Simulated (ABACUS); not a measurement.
**TiTe under changes of volume**

One of the cells (20.463 Å³/atom); the others are scaled copies at fixed shape and fractional positions:

```xyz
4
Lattice="3.8420 0.0000 0.0000 -1.9210 3.3273 0.0000 0.0000 0.0000 6.4030" Properties=species:S:1:pos:R:3 pbc="T T T"
Te    1.9210    1.1091    4.8022
Te    0.0000    2.2182    1.6007
Ti    0.0000    0.0000    3.2015
Ti    0.0000    0.0000    0.0000
```

- Program: ABACUS 3.10.1
- Functional: PBE
- Potentials or basis: PseudoDojo NC SR 0.4.1 PBE standard
- Cutoff: 1143 eV
- Density cutoff: 4572 eV
- Basis: plane waves
- k mesh: 8 × 8 × 4
- Occupations: fermi-dirac, width 0.05 eV
- Spin: no spin polarisation

```csv
volume (Å³/atom),energy over the lowest point (meV/atom),pressure (GPa)
19.235,129.91,16.6
19.644,?,?
20.054,61.08,10.7
20.463,37.20,8.1
20.872,19.44,5.9
21.281,7.22,3.8
21.691,0.00,2.0
```

Task: What does the run at 19.644 Å³/atom give?

Result: Energy over the lowest point 91.74 meV/atom; pressure 13.5 GPa.

Worked out: A Birch-Murnaghan fit of order 3 (a polynomial in V^(-2/3)) to the other rows has its minimum at 22.15 Å³/atom, just outside them, with B0 = V·E''(V) = 86 GPa and B' = 4.3 at fixed shape and positions, which overstates the stiffness. It gives 91.79 meV/atom at 19.644 Å³/atom, against the run's 91.74, and -dE/dV = 13.4 GPa, against 13.5.

Energies are extrapolated to zero smearing.

Caveats: there are fewer bands than atomic start orbitals, so a level may be missed at k points of high symmetry.

Time and hardware: 7 timed runs behind this (PBE equation of state; inputs of 4 atoms) took 26 to 30 s of wall time each (median 28 s), on 4 MPI ranks of AMD EPYC 7B13 (Zen 3). Launch command: `OMP_NUM_THREADS=1 mpirun -np 4 abacus > log`. The hosts were shared with other jobs, which can slow a run.
